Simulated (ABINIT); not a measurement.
# WC (Fm-3m) in ABINIT: settings compared, part 2 of 2

ABINIT 10.8.3 (patched build).

### 3 Single point, revPBE

The input, run.abi:

```
# Pseudopotentials
pp_dirpath "./"
pseudos "W.GGA_PBE-JTH.xml, C.GGA_PBE-JTH.xml"

# Structure
acell 3*1.0
rprim
     0.0000000000     4.1435722378     4.1435722378
     4.1435722378     0.0000000000     4.1435722378
     4.1435722378     4.1435722378     0.0000000000
ntypat 2
znucl 74 6
natom 2
typat 1 2
xred
     0.0000000000     0.0000000000     0.0000000000
     0.5000000000     0.5000000000     0.5000000000

# Plane-wave basis
ecut 23.0
pawecutdg 45.0
pawxcdev 0

# k points
kptopt 1
ngkpt 10 10 10
nshiftk 1
shiftk 0.0 0.0 0.0

# Exchange and correlation
ixc 14

# Bands and occupations
nband 13
occopt 3
tsmear 0.05 eV

# SCF cycle
nstep 100
tolvrs 1.0e-9

# Output
iomode 3
prtwf 0
prtden 0
prteig 0
prtebands 0
enunit 2
```

Potentials or basis: JTH PAW PBE v2.0.

On the command line:

```
$ abinit run.abi > log 2>&1
```

run.abo:

```text
.Version 10.8.3 of ABINIT
 Symmetries : space group Fm -3 m (#225); Bravais cF (face-center cubic)
================================================================================
 Values of the parameters that define the memory need of the present run
     intxc =       0    ionmov =       0      iscf =      17    lmnmax =      18
     lnmax =       6     mgfft =      27  mpssoang =       3    mqgrid =    3001
     natom =       2  nloc_mem =       2    nspden =       1   nspinor =       1
    nsppol =       1      nsym =      48    n1xccc =       1    ntypat =       2
    occopt =       3   xclevel =       2
       mpw =         763          nfft =       19683          nkpt =          47
 PAW method is used; the additional fine FFT grid is defined by:
   mgfftf=        36    nfftf =     46656
================================================================================
================================================================================

--------------------------------------------------------------------------------
------------- Echo of variables that govern the present computation ------------
--------------------------------------------------------------------------------
 -outvars: echo values of preprocessed input variables --------
            acell      1.0000000000E+00  1.0000000000E+00  1.0000000000E+00 Bohr
              amu      1.83850000E+02  1.20110000E+01
             ecut      2.30000000E+01 Hartree
           enunit           2
              ixc          14
         kptrlatt       10    0    0      0   10    0      0    0   10
          kptrlen      5.85989606E+01
            natom           2
            nband          13
            ngfft          27      27      27
          ngfftdg          36      36      36
             nkpt          47
            nstep         100
             nsym          48
           ntypat           2
           occopt           3
        pawecutdg      4.50000000E+01 Hartree
         pawxcdev           0
           prtden           0
        prtebands           0
           prteig           0
            prtwf           0
            rprim      0.0000000000E+00  4.1435722378E+00  4.1435722378E+00
                       4.1435722378E+00  0.0000000000E+00  4.1435722378E+00
                       4.1435722378E+00  4.1435722378E+00  0.0000000000E+00
          spgroup         225
           tolvrs      1.00000000E-09
           tsmear      1.83746611E-03 Hartree
            typat      1  2
           useylm           1
           xangst      0.0000000000E+00  0.0000000000E+00  0.0000000000E+00
[... 170 lines left out ...]
 prteigrs : prtvol=0 or 1, do not print more k-points.

 Fermi (or HOMO) energy (eV) =  11.43760   Average Vxc (eV)= -13.44885
 Eigenvalues (   eV  ) for nkpt=  47  k points:
 kpt#   1, nband= 13, wtk=  0.00100, kpt=  0.0000  0.0000  0.0000 (reduced coord)
 -64.09156  -28.07896  -28.07896  -28.07896   -4.47312    8.63755    8.63755    8.63755
  10.32799   10.32799   10.32799   10.43230   10.43230
 prteigrs : prtvol=0 or 1, do not print more k-points.

--- !EnergyTerms
iteration_state     : {dtset: 1, }
comment             : Components of total free energy in Hartree
kinetic             :  1.01527186635013E+01
hartree             :  1.06004490200738E+01
xc                  : -9.83384967559921E+00
Ewald energy        : -6.60083123949537E+01
psp_core            :  6.50842939588279E+00
local_psp           : -3.04376504422764E+01
PAW spherical_terms :  4.35558577469068E+00
internal            : -7.46626296586806E+01
'-kT*entropy'       : -2.38526167932919E-04
total_energy        : -7.46628681848486E+01
total_energy_eV     : -2.03168014441068E+03
...

--- !EnergyTermsDC
iteration_state     : {dtset: 1, }
comment             : '"Double-counting" decomposition of free energy'
band_energy         : -9.16942326591188E+00
Ewald energy        : -6.60083123949537E+01
psp_core            :  6.50842939588279E+00
xc_dc               : -1.39579768563977E+01
PAW spherical_terms :  7.96465293738748E+00
internal            : -7.46626301839930E+01
'-kT*entropy'       : -2.38526167932919E-04
total_energy_dc     : -7.46628687101609E+01
total_energy_dc_eV  : -2.03168015870516E+03
...

--- !EnergyTermsWithPAWCore
iteration_state     : {dtset: 1, }
comment             : 'Components of total free energy, including PAW core contributions'
Total energy        : -1.61813817735873E+04
Total energy DC     : -1.61813817741126E+04
Total energy (eV)   : -4.40317829434762E+05
Total energy DC (eV): -4.40317829449056E+05
...

 Cartesian components of stress tensor (hartree/bohr^3)
  sigma(1 1)= -6.58508268E-05  sigma(3 2)=  0.00000000E+00
  sigma(2 2)= -6.58508268E-05  sigma(3 1)=  0.00000000E+00
  sigma(3 3)= -6.58508268E-05  sigma(2 1)=  0.00000000E+00

-Cartesian components of stress tensor (GPa)         [Pressure=  1.9374E+00 GPa]
- sigma(1 1)= -1.93739821E+00  sigma(3 2)=  0.00000000E+00
- sigma(2 2)= -1.93739821E+00  sigma(3 1)=  0.00000000E+00
- sigma(3 3)= -1.93739821E+00  sigma(2 1)=  0.00000000E+00

== END DATASET(S) ==============================================================
================================================================================

 -outvars: echo values of variables after computation  --------
            acell      1.0000000000E+00  1.0000000000E+00  1.0000000000E+00 Bohr
           etotal     -7.4662868710E+01
            fcart     -0.0000000000E+00 -0.0000000000E+00 -0.0000000000E+00
                      -0.0000000000E+00 -0.0000000000E+00 -0.0000000000E+00
            rprim      0.0000000000E+00  4.1435722378E+00  4.1435722378E+00
                       4.1435722378E+00  0.0000000000E+00  4.1435722378E+00
                       4.1435722378E+00  4.1435722378E+00  0.0000000000E+00
           strten     -6.5850826770E-05 -6.5850826770E-05 -6.5850826770E-05
                       0.0000000000E+00  0.0000000000E+00  0.0000000000E+00
           xangst      0.0000000000E+00  0.0000000000E+00  0.0000000000E+00
                       2.1926839985E+00  2.1926839985E+00  2.1926839985E+00
             xred      0.0000000000E+00  0.0000000000E+00  0.0000000000E+00
                       5.0000000000E-01  5.0000000000E-01  5.0000000000E-01
 Calculation completed.
```

What came out:

* Free energy: -2031.6802 eV
* Pressure: 1.9 GPa
* Band gap on the k mesh: none (metal or under the smearing width)
* Valence electrons inside the program's atomic spheres: W 11.78; C 2.49

Levels at points of the mesh, in eV from the Fermi level:
```tsv
k point	band 7	band 8	band 9	band 10	band 11	band 12
(0.00, 0.00, 0.00)	-2.80	-2.80	-1.11	-1.11	-1.11	-1.01
(0.50, 0.00, 0.00)	-6.63	-6.63	1.00	1.00	2.28	4.87
(0.50, 0.50, 0.00)	-5.66	-2.56	-2.56	0.81	2.22	2.22
```

Caveat: the PAW data sets were made with another functional, which shifts forces and pressure a little. The run has no spin-orbit coupling, so splittings on W are missing.

### 4 Single point, PW91

Edit run.abi of step 3 so:

```diff
@@ -30,3 +30,3 @@
 # Exchange and correlation
-ixc 14
+ixc -109134
```

On the command line:

```
$ abinit run.abi > log 2>&1
```

The run converged. Its results:

```
Free energy                                           : -2036.6550 eV
Pressure                                              : -0.6 GPa
Band gap on the k mesh                                : none (metal or under the smearing width)
Valence electrons inside the program's atomic spheres : W 11.79; C 2.50
```

Levels at points of the mesh, in eV from the Fermi level:
```tsv
k point	band 6	band 7	band 8	band 9	band 10	band 11	band 12	band 13
(0.00, 0.00, 0.00)	-2.79	-2.79	-2.79	-1.10	-1.10	-1.10	-1.01	-1.01
(0.50, 0.00, 0.00)	-9.80	-6.61	-6.61	0.98	0.98	2.26	5.00	8.69
(0.50, 0.50, 0.00)	-5.78	-5.60	-2.53	-2.53	0.80	2.20	2.20	5.37
```

Caveat: the PAW data sets were made with another functional, which shifts forces and pressure a little. The run has no spin-orbit coupling, so splittings on W are missing.

### 5 Single point, WC

Edit run.abi of step 4 so:

```diff
@@ -30,3 +30,3 @@
 # Exchange and correlation
-ixc -109134
+ixc 23
```

Potentials or basis: JTH PAW PBE v2.0.

On the command line:

```
$ abinit run.abi > log 2>&1
```

run.abo:

```text
.Version 10.8.3 of ABINIT
 Symmetries : space group Fm -3 m (#225); Bravais cF (face-center cubic)
================================================================================
 Values of the parameters that define the memory need of the present run
     intxc =       0    ionmov =       0      iscf =      17    lmnmax =      18
     lnmax =       6     mgfft =      27  mpssoang =       3    mqgrid =    3001
     natom =       2  nloc_mem =       2    nspden =       1   nspinor =       1
    nsppol =       1      nsym =      48    n1xccc =       1    ntypat =       2
    occopt =       3   xclevel =       2
       mpw =         763          nfft =       19683          nkpt =          47
 PAW method is used; the additional fine FFT grid is defined by:
   mgfftf=        36    nfftf =     46656
================================================================================
================================================================================

--------------------------------------------------------------------------------
[... 257 lines left out ...]
- sigma(2 2)=  7.73695772E+00  sigma(3 1)=  0.00000000E+00
- sigma(3 3)=  7.73695772E+00  sigma(2 1)=  0.00000000E+00

== END DATASET(S) ==============================================================
================================================================================

 -outvars: echo values of variables after computation  --------
            acell      1.0000000000E+00  1.0000000000E+00  1.0000000000E+00 Bohr
           etotal     -7.4848435261E+01
            fcart     -0.0000000000E+00 -0.0000000000E+00 -0.0000000000E+00
                      -0.0000000000E+00 -0.0000000000E+00 -0.0000000000E+00
            rprim      0.0000000000E+00  4.1435722378E+00  4.1435722378E+00
                       4.1435722378E+00  0.0000000000E+00  4.1435722378E+00
                       4.1435722378E+00  4.1435722378E+00  0.0000000000E+00
           strten      2.6297384798E-04  2.6297384798E-04  2.6297384798E-04
                       0.0000000000E+00  0.0000000000E+00  0.0000000000E+00
           xangst      0.0000000000E+00  0.0000000000E+00  0.0000000000E+00
                       2.1926839985E+00  2.1926839985E+00  2.1926839985E+00
             xred      0.0000000000E+00  0.0000000000E+00  0.0000000000E+00
                       5.0000000000E-01  5.0000000000E-01  5.0000000000E-01
 Calculation completed.
```

What came out:

```
Free energy                                           : -2036.7297 eV
Pressure                                              : -7.7 GPa
Band gap on the k mesh                                : none (metal or under the smearing width)
Valence electrons inside the program's atomic spheres : W 11.80; C 2.48
```

Levels at points of the mesh, in eV from the Fermi level:
```tsv
k point	band 5	band 6	band 7	band 8	band 9	band 10	band 11	band 12	band 13
(0.00, 0.00, 0.00)	-15.82	-2.81	-2.81	-2.81	-1.07	-1.07	-1.07	-1.02	-1.02
(0.50, 0.00, 0.00)	-11.19	-9.84	-6.62	-6.62	0.99	0.99	2.26	4.94	8.73
(0.50, 0.50, 0.00)	-13.59	-5.82	-5.62	-2.52	-2.52	0.80	2.21	2.21	5.34
```

Caveat: the PAW data sets were made with another functional, which shifts forces and pressure a little. The run has no spin-orbit coupling, so splittings on W are missing.

### 6 Summary

| level | gap on the mesh (eV) | pressure (GPa) |
| --- | --- | --- |
| SCAN | none | -8.1 |
| revPBE | none | 1.9 |
| PW91 | none | -0.6 |
| WC | none | -7.7 |

Alike in all rows: task single point; potentials or basis JTH PAW PBE v2.0; no spin polarisation; cell as given; k mesh 10 × 10 × 10; cutoff (eV) 626; smearing fermi-dirac 0.05 eV.

Every run on the cell as given and a fine mesh finds a metal. The pressure there spans -8.1 GPa (SCAN) to 1.9 GPa (revPBE); a positive pressure means that this level wants a larger cell, a negative one a smaller.

Caveats: the PAW data sets were made with another functional, which shifts forces and pressure a little; totals of a meta-GGA on PAW files have another zero than those of a GGA (some runs).

Total energies depend on the potentials used, so only differences within one code and one set of settings carry meaning.
